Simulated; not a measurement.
# A point defect in InSe

The calculation used an electronic-structure code, DFT PBE+D3(BJ), scalar-relativistic, plane waves, PAW. Run with 420 eV cutoff, 2×2×2 k-mesh, shifted by half a step, Gaussian smearing of 0.02 eV, collinear spin.

Host crystal, relaxed:

```cif
data_structure
_symmetry_space_group_name_H-M 'P 1'
_symmetry_Int_Tables_number 1
_cell_length_a 8.6242
_cell_length_b 8.6242
_cell_length_c 8.6242
_cell_angle_alpha 27.067
_cell_angle_beta 27.067
_cell_angle_gamma 27.067
_cell_volume 117.16
loop_
_atom_site_label
_atom_site_type_symbol
_atom_site_fract_x
_atom_site_fract_y
_atom_site_fract_z
_atom_site_occupancy
In1 In 0.00005 0.00005 0.00005 1
In2 In 0.11218 0.11218 0.11218 1
Se1 Se 0.61514 0.61514 0.61514 1
Se2 Se 0.83034 0.83034 0.83034 1
```

Supercell of 28 atoms, rows in host cell vectors: -1 2 0; 0 -1 2; 2 0 -1. Atoms relax at the host's cell from a start displaced at random by 0.05 Å near the defect, so other minima may exist. The cell is small, so energies carry finite-size errors of tenths of an eV. The host's Kohn–Sham gap is 0.30 eV. Atoms are taken from and returned to the elements' standard states.

The defect is a foreign atom on an In site at (0.000, 0.000, 0.000) of the host cell.

```tsv
charge	E_f at the valence band top (eV)	moment (μB)	largest move (Å)	atoms near the site
0	1.73	3.00	0.53	3 Se at 2.41 Å, 1 In at 2.76 Å
```

**Question.** Which element is it? Judge by the nearest distance in charge 0 and covalent radii.
A. Na
B. Sr
C. Cr
D. Ta
E. O

**Answer.** C. The nearest neighbour is Se at 2.41 Å, and the summed covalent radii with Se are 2.59 Å for Cr, 2.86 Å for Na, 1.86 Å for O, 3.15 Å for Sr, 2.90 Å for Ta, so Cr fits best. Bonds can miss such sums by a tenth of an ångström or more.

Wall times with 28 atoms in the input, where recorded: PBE+D3(BJ) single point, 4.8 s on 4 threads of AMD EPYC 9R45 (Zen 5); PBE+D3(BJ) relaxation, 9.6 min on 4 threads of AMD EPYC 7B13 (Zen 3). Launch command: `dft run input.yaml --threads 4 --pin off --max-ram 10240MiB --backend cpu --events-out ev --progress --plain --runs-dir out`. This isn't a like-for-like benchmark. The machines were shared, and the program was a development build.
